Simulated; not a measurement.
The system is YSb.

```
Sb Y
1.0
     0.00000    3.09500    3.09500
     3.09500    0.00000    3.09500
     3.09500    3.09500    0.00000
Sb Y
1 1
Direct
  0.00000 0.00000 0.00000
  0.50000 0.50000 0.50000
```

| Property | Result |
| --- | --- |
| Program | unnamed code |
| Task | relaxation of cell and atoms |
| Functional | PBE |
| Potentials or basis | all-electron LAPW, scalar-relativistic |
| Basis error allowed | 0.001 eV/atom |
| k mesh | 8 × 8 × 8 |
| Occupations | fermi-dirac, width 0.05 eV |
| Spin | no spin polarisation |
| Hubbard terms | Y d U = 2 eV |

At the start: volume 29.65 Å³/atom.

Task: How do energy, volume and symmetry change on relaxing?

Result: Over 5 steps the energy falls by 14.6 meV/atom and the volume is 31.21 Å³/atom (+5.3 %); space group Fm-3m (No. 225, to 0.05 Å).

The path:
```
step  energy change (eV)  largest force (eV/Å)  volume (Å³)
   1              0.0000                0.0000        59.29
   2             -0.0153                0.0000        64.75
   3             -0.0292                0.0000        62.59
   4             -0.0292                0.0000        62.42
   5             -0.0292                0.0000        62.42
```

Final structure:
```yaml
crystal:
  lattice:
    - [0.00000, 3.14839, 3.14839]
    - [3.14839, 0.00000, 3.14839]
    - [3.14839, 3.14839, 0.00000]
  atoms:
    - { symbol: Sb, position: [0.00000, 0.00000, 0.00000] }
    - { symbol: Y, position: [0.50000, 0.50000, 0.50000] }
```

Caveat: U is the effective U less J, on atomic orbitals that reach past the spheres; U without spin polarisation on a metal has little footing; the U is typed as a test and isn't derived for this compound.

Time and hardware: the PBE+U cell relaxation behind this (2 atoms in its input) took 33 s (wall time) on one thread of Arm Neoverse V2, with a peak memory of 0.34 GiB. Launch command: `dft run input.yaml --threads 1 --pin off --max-ram 3072MiB --backend cpu --events-out ev --progress --plain --runs-dir out`. The host was shared, so the time is rough. The program was a development build.
